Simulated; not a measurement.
ZnSe: what the electron mass says about interband coupling

Method: DFT PBE, scalar-relativistic, plane waves, PAW.

Settings: cutoff 420 eV, Γ-centred mesh 9×9×4 on the computed 4-atom cell, Gaussian smearing of 0.02 eV; no spin polarisation.

Relaxed cell: P6_3mc, a = 4.048 Å, b = 4.048 Å, c = 6.646 Å, α = 90.00°, β = 90.00°, γ = 120.00°, 4 atoms in the primitive cell. This wurtzite form isn't the usual stable structure of the compound.

The direct gap at Γ is 1.190 eV, and at Γ the conduction band has a mass of 0.0974 mₑ and the lightest hole 0.0977 mₑ, both along y.

Use two-band k·p theory to get the Kane energy. As an exercise, what mass follows if the true gap is 1.5 times the computed one (semilocal functionals can miss by more, threefold or worse in zinc and cadmium oxides)?

Coupling to the valence top alone gives mₑ/m* = 1 + E_P/E_g, so E_P = E_g (mₑ/m* − 1) = 1.190 × (10.27 − 1) = 11.0 eV. The light hole is the mirror band, mₑ/mₗₕ = E_P/E_g − 1, and gives 13.4 eV; the spread shows what other bands add. Fits to experiment give about 15 to 31 eV for common tetrahedral semiconductors; the figure from the electron is a net one, lowered by higher conduction bands, and semilocal functionals tend to give less. With E_P fixed and E_g = 1.79 eV the mass becomes 0.139 mₑ: in this model the mass grows with the gap, in proportion where E_P ≫ E_g, which is why functionals that close gaps give light electrons. A correction that opens the gap also strengthens the coupling, so the true mass usually rises less. Remote bands and spin-orbit splitting are left out of the model.

Cost: 3 runs of about 2.4 core-minutes in all, on Intel Xeon Platinum 8259CL (Skylake/Cascade Lake) (shared hosts).